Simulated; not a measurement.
Bi2Te2Se: the effect of strain

The system is Bi2Te2Se.

```
CELL_PARAMETERS angstrom
2.07453 1.24764 10.58557
-2.07453 1.24764 10.58557
0.00000 -2.49527 10.58557
ATOMIC_POSITIONS crystal
Bi 0.39172 0.39172 0.39172
Bi 0.60828 0.60828 0.60828
Te 0.78040 0.78040 0.78040
Te 0.21960 0.21960 0.21960
Se 0.00000 0.00000 0.00000
```

The cell is a database's computed one.

The cell isn't the ideal one: strained by -4 %.

Alike in all runs:

| Quantity | Value |
| --- | --- |
| Program | unnamed code |
| Task | single point |
| Functional | PBE |
| Potentials or basis | built-in PAW |
| Cutoff | 420 eV (not typed: the program's choice for these potentials) |
| k mesh | 5 × 5 × 5 |
| Occupations | fermi-dirac, width 0.05 eV |
| Spin | no spin polarisation |

```csv
strain,gap on the mesh (eV),pressure (GPa),largest force (eV/Å)
-0.04,0.46,3.1,0.46
0.01,0.45,0.3,0.08
-0.01,0.49,1.4,0.20
0.02,0.42,-0.1,0.08
-0.02,?,?,?
```

Q: What does the run with strain -0.02 give?

A: gap on the mesh 0.49 eV; pressure 1.9 GPa; largest force 0.28 eV/Å.

Worked out: A parabola through the other rows of the gap on the mesh, of slope 0.394 eV per unit of strain there, gives 0.49 eV, against the run's 0.49. A straight line through the other rows of the pressure, of slope -54 GPa per unit of strain, gives 2.0 GPa, against the run's 1.9. A parabola through the other rows of the largest force, of slope -8.17 eV/Å per unit of strain there, gives 0.26 eV/Å, against the run's 0.28.

Caveats: odd divisions of the mesh miss points on the zone boundary, where band edges often lie, so the gap on the mesh can be too wide; spin-orbit coupling is left out, which as a rule narrows the gap of such compounds by several tenths of an eV.

A k mesh can miss the band edges.

Timing: 5 timed runs behind this (PBE single point; inputs of 5 atoms) needed 12 to 16 s of wall time each (median 12 s), on 2 threads of Intel Xeon at 2.7 GHz. Launch command: `dft run input.yaml --threads 2 --pin off --max-ram 5632MiB --backend cpu --events-out ev --progress --plain --runs-dir out`. The hosts were shared, and the program was a development build.
